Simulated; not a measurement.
## Two inputs for La3S4

Cell: a Materials Project structure (computed, not necessarily an observed phase), atoms as given.

Space group I-43d (No. 220); a = 8.7489 Å.

```csv
site,Wyckoff,site symmetry,x,y,z
La,12a,-4..,0.0000,0.7500,0.1250
S,16c,.3.,0.3246,0.3246,0.3246
```

One atom of each set is listed; the run and its k-mesh use a cell of 14 atoms with edges of 7.58, 7.58, 7.58 Å.

Reference run. Computed with an electronic-structure code: DFT, PBE, plane waves and PAW, scalar-relativistic, 420 eV cutoff, Γ-centred 6×6×6 k-points, Fermi–Dirac smearing 0.05 eV.

Q: The input is changed as follows: `scf.mixing.algorithm`: not typed → anderson; `scf.mixing.beta`: not typed → 0.3; `scf.mixing.ndim`: not typed → 16. What happens to V_zz (10²¹ V/m²) and η?

A: 

```csv
site,V_zz reference,η reference,V_zz changed,η changed
La,4.88,0.00,4.88,0.00
S,1.48,0.00,1.48,0.00
```

All printed values agree. Mixing, solver and start steer the path to self-consistency, not the state that is reached here. SCF iterations: 6 and 9.

On the reference run: The run finds no gap above 0.1 eV (a metal, or nearly one), so the gradients can move by 10 % or more with the k-mesh. Without spin–orbit coupling (the program notes it for La) the gradients can shift by some per cent, and by up to a factor of two, as the program warns.

Of two timed runs behind this (inputs of 14 atoms), the shorter needed 75 s of wall time and the longer 92 s, on one thread of Arm Neoverse V1. Launch command: `dft run input.yaml --threads 1 --pin off --max-ram 2560MiB --backend cpu --events-out ev --progress --plain --runs-dir out`. The hosts were shared, and the program was a development build.
